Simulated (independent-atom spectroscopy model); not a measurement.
## Data sheet for Na₂In₂GeSe₆ from an independent-atom model

Density 4.095 g/cm³ (from a DFT-relaxed cell); formula mass 822 g/mol; mass fractions Na 5.6 %, In 27.9 %, Ge 8.8 %, Se 57.6 %.

**Electron mean free paths.** Calculated: TPP-2M for λ, Dirac partial waves of free atoms for elastic scattering, and the effective attenuation length L = λ(1 − 0.738 ω), ω being the single-scattering albedo. The TPP-2M gap parameter is set to 0, which shortens the paths if the solid is an insulator. Both formulas are extrapolated above 2 keV.

TPP-2M valence count per formula unit: 48; free-electron plasmon energy 14.1 eV.

```csv
energy (eV),inelastic λ (nm),elastic (nm),transport (nm),albedo,attenuation length (nm)
268,0.937,0.863,2.40,0.281,0.743
700,1.83,1.39,5.60,0.247,1.50
1000,2.40,1.68,8.48,0.221,2.01
1780,3.78,2.33,17.9,0.175,3.30
2000,4.15,2.49,20.9,0.166,3.65
3000,5.78,3.17,36.9,0.135,5.20
5000,8.82,4.36,78.4,0.101,8.16
8000,13.1,5.97,162,0.075,12.4
```

**Core-loss edges.** Calculated core-loss signals from Born partial cross sections, each subshell integrated from its own tabulated edge; fine structure, white lines and giant resonances are missing. Listed are K, p, d and f edges from 35 to 3200 eV; where a pair is split by more than 0.35 of the window only the lower edge is given, and overlap of windows is ignored.

Conditions: 100 keV beam, collection semi-angle 50 mrad, window 200 eV.

| edge (eV) | assignment | relative intensity | cross section (b) |
| --- | --- | --- | --- |
| 55 | Se M4,5 | 100.0 | 353000 |
| 74 | In N2,3 | 8.0 | 84700 |
| 121 | Ge M2,3 | 2.0 | 43000 |
| 161 | Se M2,3 | 9.1 | 32300 |
| 444 | In M4,5 | 3.6 | 37900 |
| 665 | In M2,3 | 0.46 | 4840 |
| 1071 | Na K | 0.11 | 1120 |
| 1217 | Ge L2,3 | 0.13 | 2700 |
| 1434 | Se L2,3 | 0.52 | 1830 |

**X-ray fluorescence.** Calculated with the Sherman equation for a thick sample under monochromatic light: primary fluorescence only, ideal detector. Only a fixed set of main lines is modelled (Kα, Kβ; from Sc Lℓ, Lη, Lα, Lβ1-4,6,15, Lγ1-3; from Gd Mα and Mβ, which are rough), and Siegbahn partners within 80 eV are merged at their weighted mean. Lines under 1 keV or 0.3 % are left out.

Conditions: 20.216 keV photons, incidence 45°, take-off 45° from the surface.

| energy (keV) | assignment | relative intensity | depth (μm) |
| --- | --- | --- | --- |
| 9.876 | Ge Kα1,2 | 11.8 | 16 |
| 10.980 | Ge Kβ1,3 | 2.0 | 20 |
| 11.208 | Se Kα1,2 | 100.0 | 17 |
| 12.494 | Se Kβ1,3 | 17.9 | 21 |
| 12.652 | Se Kβ2 | 1.0 | 21 |

The depth is the 1/e sampling depth of each line in this geometry.

**Photoelectron survey.** Simulated without chemical shifts from Dirac-Slater cross sections, dipole angular factors and TPP-2M paths; analyser transmission is flat. The TPP-2M gap parameter is set to 0, which shortens the paths if the solid is an insulator. Listed are full shells bound by more than 14 eV, with kinetic energy above 150 eV and area above 1 % of the strongest (a doublet is listed only if both partners pass the cuts on binding and kinetic energy, and then whole if its stronger partner passes 1 %); Auger lines and the 2s levels of N, O and F are left out, and shallow levels are bands in real solids.

Conditions: photon energy 1253.6 eV, 54.7° between source and analyser.

Peaks as binding energy (eV) (assignment, relative intensity): 16.9 (In 4d5/2, 13.7), 17.7 (In 4d3/2, 9.5), 29.2 (Ge 3d5/2, 4.8), 29.8 (Ge 3d3/2, 3.3), 30.5 (Na 2p, 2.2), 54.6 (Se 3d5/2, 45.3), 55.5 (Se 3d3/2, 31.0), 63.5 (Na 2s, 4.1), 73.5 (In 4p, 21.1), 120.8 (Ge 3p3/2, 10.7), 122.9 (In 4s, 6.1), 124.9 (Ge 3p1/2, 5.5), 160.7 (Se 3p3/2, 77.4), 166.5 (Se 3p1/2, 39.7), 180.1 (Ge 3s, 4.9), 229.6 (Se 3s, 33.0), 443.9 (In 3d5/2, 100.0), 451.4 (In 3d3/2, 68.4), 665.3 (In 3p3/2, 44.9), 703.2 (In 3p1/2, 20.5), 827.2 (In 3s, 12.4), 1070.8 (Na 1s, 22.9).
